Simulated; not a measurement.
**Ga2AsP: the effect of functional**

The system is Ga2AsP.

```
As Ga P
1.0
     1.92499    1.11140    6.28626
    -1.92499    1.11140    6.28626
     0.00000   -2.22279    6.28626
As Ga P
1 2 1
Direct
  0.87507 0.87507 0.87507
  0.49751 0.49751 0.49751
  0.00244 0.00244 0.00244
  0.37498 0.37498 0.37498
```

The cell comes from a database or a generator and needn't be the stable form of this composition.

The cell isn't the ideal one: volume scaled by 0.94.

Alike in all runs:

- Program: an electronic-structure code
- Task: single point
- Potentials or basis: built-in PAW
- k mesh: 8 × 8 × 8
- Occupations: fermi-dirac, width 0.05 eV
- Spin: no spin polarisation

Task: One run gave: gap on the mesh 1.20 eV; pressure 4.9 GPa; largest force 0.08 eV/Å. Which functional did it use?
A. LDA
B. r2SCAN
C. PBEsol

Result: C.

```tsv
functional	cutoff	gap on the mesh (eV)	pressure (GPa)	largest force (eV/Å)
LDA	420 eV (not typed: the program's choice for these potentials)	1.16	2.5	0.06
PBEsol	420 eV (not typed: the program's choice for these potentials)	1.20	4.9	0.08
r2SCAN	500 eV (not typed: the program's choice for these potentials)	1.60	5.7	0.07
```

Caveats: the PAW data sets come from PBE, with cores solved anew for the run's functional, which leaves a small shift of forces and pressure.

A k mesh can miss the band edges.

Wall times with 4 atoms in the input: LDA single point, 7.4 s; PBEsol single point, 13 s; r2SCAN single point, 16 s. They ran on one thread of Intel Xeon at 2.3 GHz. Launch command: `dft run input.yaml --threads 1 --pin off --max-ram 3584MiB --backend cpu --events-out ev --progress --plain --runs-dir out`. Each time covers all that its run computed. The hosts were shared, and the program was a development build.
